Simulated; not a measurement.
TlBiS2: projected DOS by orbital

```yaml
crystal:
  lattice:
    - [2.05205, 1.18475, 7.29067]
    - [-2.05205, 1.18475, 7.29067]
    - [0.00000, -2.36950, 7.29067]
  atoms:
    - { symbol: Tl, position: [0.50000, 0.50000, 0.50000] }
    - { symbol: Bi, position: [0.00000, 0.00000, 0.00000] }
    - { symbol: S, position: [0.26240, 0.26240, 0.26240] }
    - { symbol: S, position: [0.73760, 0.73760, 0.73760] }
```

Atoms are numbered in the order listed.

The cell is a measured one (Crystallography Open Database entry 2209681); the temperature and pressure of the measurement aren't taken into account, and nothing was relaxed.

No spin–orbit coupling, which matters for the heavy atoms here.

Level of theory: DFT, PBE, all-electron LAPW, scalar-relativistic.

Sampling and basis: a Γ-centred 9×9×9 k mesh, Fermi–Dirac smearing of 0.03 eV, basis error target 1 meV/atom, no spin polarisation.

States per eV for one atom of each kind, in 0.4 eV bins named by their centres, from the valence-band top, projected on a minimal set of Löwdin-orthogonalised atomic shells; orbitals are real harmonics on the Cartesian axes, equal curves share a column, and empty bins are left out, as is all above 6.7 eV, near the top of the computed bands.

Tl1 5d:

```
# E all dz2 dxz=dyz dx2-y2=dxy
-13.3 0.01 0.00 0.00 0.00
-12.9 0.03 0.00 0.01 0.00
-12.5 0.08 0.00 0.03 0.01
-12.1 0.24 0.00 0.09 0.03
-10.9 10.16 1.40 1.43 2.95
-10.5 13.93 3.55 3.28 1.91
-10.1 0.33 0.02 0.09 0.06
-9.7 0.07 0.00 0.02 0.01
-9.3 0.03 0.00 0.01 0.01
-8.9 0.01 0.00 0.00 0.00
-5.7 0.01 0.00 0.00 0.00
-4.5 0.01 0.00 0.00 0.00
-4.1 0.01 0.00 0.00 0.00
-3.7 0.01 0.00 0.00 0.00
-3.3 0.01 0.00 0.00 0.00
-2.9 0.01 0.00 0.00 0.00
-2.5 0.01 0.00 0.00 0.00
-2.1 0.01 0.00 0.00 0.00
-1.7 0.01 0.00 0.00 0.00
-1.3 0.01 0.00 0.00 0.00
-0.9 0.01 0.00 0.00 0.00
```

Tl1 6p:

```
# E all pz px=py
-13.7 0.08 0.05 0.01
-13.3 0.07 0.03 0.02
-12.9 0.05 0.02 0.02
-12.5 0.07 0.02 0.02
-12.1 0.24 0.08 0.08
-10.9 0.02 0.00 0.01
-10.5 0.02 0.00 0.01
-10.1 0.01 0.01 0.00
-9.7 0.01 0.00 0.00
-9.3 0.01 0.00 0.00
-8.9 0.01 0.00 0.00
-5.7 0.21 0.00 0.10
-5.3 0.01 0.00 0.01
-4.9 0.05 0.02 0.02
-4.5 0.12 0.06 0.03
-4.1 0.10 0.04 0.03
-3.7 0.13 0.06 0.04
-3.3 0.11 0.05 0.03
-2.9 0.12 0.05 0.03
-2.5 0.23 0.08 0.08
-2.1 0.32 0.13 0.10
-1.7 0.21 0.09 0.06
-1.3 0.12 0.05 0.04
-0.9 0.15 0.04 0.06
-0.5 0.04 0.01 0.01
0.7 0.02 0.00 0.01
1.1 0.17 0.03 0.07
1.5 0.47 0.09 0.19
1.9 0.74 0.17 0.28
2.3 0.70 0.26 0.22
2.7 0.81 0.21 0.30
3.1 0.63 0.17 0.23
3.5 0.29 0.08 0.11
3.9 0.54 0.04 0.25
4.3 1.56 0.28 0.64
4.7 1.35 0.40 0.47
5.1 1.68 0.92 0.38
5.5 1.16 0.53 0.31
5.9 0.79 0.34 0.22
6.3 0.36 0.15 0.10
```

Bi2 6p:

```
# E all pz px=py
-13.7 0.05 0.00 0.03
-13.3 0.08 0.00 0.04
-12.9 0.11 0.00 0.05
-12.5 0.20 0.06 0.07
-12.1 0.33 0.18 0.07
-10.9 0.01 0.00 0.00
-10.5 0.03 0.01 0.01
-10.1 0.02 0.00 0.01
-9.7 0.02 0.00 0.01
-9.3 0.01 0.00 0.00
-5.7 0.29 0.11 0.09
-5.3 0.05 0.02 0.01
-4.9 0.17 0.07 0.05
-4.5 0.53 0.14 0.20
-4.1 0.54 0.15 0.20
-3.7 0.85 0.28 0.29
-3.3 0.78 0.23 0.27
-2.9 0.61 0.23 0.19
-2.5 0.36 0.13 0.11
-2.1 0.15 0.08 0.03
-1.7 0.10 0.03 0.04
-1.3 0.08 0.03 0.03
-0.9 0.09 0.04 0.03
-0.5 0.06 0.03 0.02
0.7 0.03 0.02 0.01
1.1 0.23 0.14 0.05
1.5 0.63 0.31 0.16
1.9 0.97 0.33 0.32
2.3 1.43 0.49 0.47
2.7 1.66 0.54 0.56
3.1 1.16 0.36 0.40
3.5 0.29 0.08 0.10
3.9 0.44 0.24 0.10
4.3 0.78 0.23 0.27
4.7 0.46 0.06 0.20
5.1 0.37 0.07 0.15
5.5 0.24 0.07 0.09
5.9 0.16 0.06 0.05
6.3 0.07 0.02 0.03
```

S3 3p:

```
# E all pz px=py
-13.7 0.02 0.01 0.00
-13.3 0.02 0.01 0.00
-12.9 0.02 0.00 0.01
-12.5 0.01 0.00 0.01
-12.1 0.01 0.00 0.00
-10.9 0.09 0.02 0.03
-10.5 0.06 0.02 0.02
-10.1 0.07 0.01 0.03
-9.7 0.04 0.01 0.02
-9.3 0.04 0.03 0.01
-8.9 0.03 0.03 0.00
-5.7 0.66 0.24 0.21
-5.3 0.09 0.02 0.04
-4.9 0.15 0.04 0.05
-4.5 0.49 0.17 0.16
-4.1 0.51 0.20 0.16
-3.7 0.88 0.22 0.33
-3.3 0.87 0.21 0.33
-2.9 0.85 0.25 0.30
-2.5 0.97 0.38 0.30
-2.1 1.41 0.64 0.38
-1.7 1.66 0.48 0.59
-1.3 0.85 0.27 0.29
-0.9 1.29 0.38 0.46
-0.5 0.41 0.20 0.11
-0.1 0.01 0.00 0.00
1.1 0.04 0.01 0.01
1.5 0.12 0.05 0.04
1.9 0.20 0.07 0.06
2.3 0.27 0.06 0.10
2.7 0.40 0.10 0.15
3.1 0.35 0.09 0.13
3.5 0.12 0.04 0.04
3.9 0.23 0.06 0.09
4.3 0.47 0.22 0.12
4.7 0.31 0.16 0.07
5.1 0.31 0.10 0.11
5.5 0.20 0.04 0.08
5.9 0.12 0.02 0.05
6.3 0.05 0.02 0.02
```

Tl1 6s:

```
# E all
-13.7 0.01
-12.5 0.02
-12.1 0.03
-10.9 0.01
-10.1 0.01
-9.7 0.01
-9.3 0.02
-8.9 0.02
-6.1 0.02
-5.7 2.35
-5.3 0.32
-4.9 0.06
-4.5 0.14
-4.1 0.13
-3.7 0.15
-3.3 0.19
-2.9 0.12
-2.5 0.07
-2.1 0.08
-1.7 0.13
-1.3 0.18
-0.9 0.38
-0.5 0.20
1.1 0.01
1.5 0.04
1.9 0.06
2.3 0.04
2.7 0.03
3.1 0.03
3.5 0.01
3.9 0.02
4.3 0.04
4.7 0.01
5.1 0.01
```

Bi2 6s:

```
# E all
-13.7 0.26
-13.3 0.25
-12.9 0.23
-12.5 0.18
-12.1 0.10
-10.9 0.58
-10.5 0.41
-10.1 0.82
-9.7 0.52
-9.3 0.46
-8.9 0.26
-5.7 0.04
-5.3 0.01
-4.5 0.01
-4.1 0.01
-3.7 0.01
-3.3 0.01
-2.9 0.01
-2.5 0.02
-2.1 0.03
-1.7 0.06
-1.3 0.14
-0.9 0.27
-0.5 0.08
1.9 0.01
2.3 0.01
4.3 0.03
4.7 0.01
5.1 0.01
```

S3 3s:

```
# E all
-13.7 0.21
-13.3 0.25
-12.9 0.34
-12.5 0.70
-12.1 1.83
-10.9 0.03
-10.5 0.16
-10.1 0.21
-9.7 0.14
-9.3 0.14
-8.9 0.09
-5.7 0.09
-4.9 0.01
-4.5 0.02
-4.1 0.02
-3.7 0.02
-3.3 0.02
-2.9 0.03
-2.5 0.02
-2.1 0.02
-1.7 0.01
-1.3 0.01
-0.9 0.01
-0.5 0.01
0.7 0.01
1.1 0.04
1.5 0.09
1.9 0.12
2.3 0.06
2.7 0.04
3.1 0.02
3.5 0.01
3.9 0.01
4.3 0.02
4.7 0.01
5.1 0.01
```

Time and hardware: the run behind this (4 atoms in its input) needed 1.9 min on one thread (processor not recorded). The program was a development build.
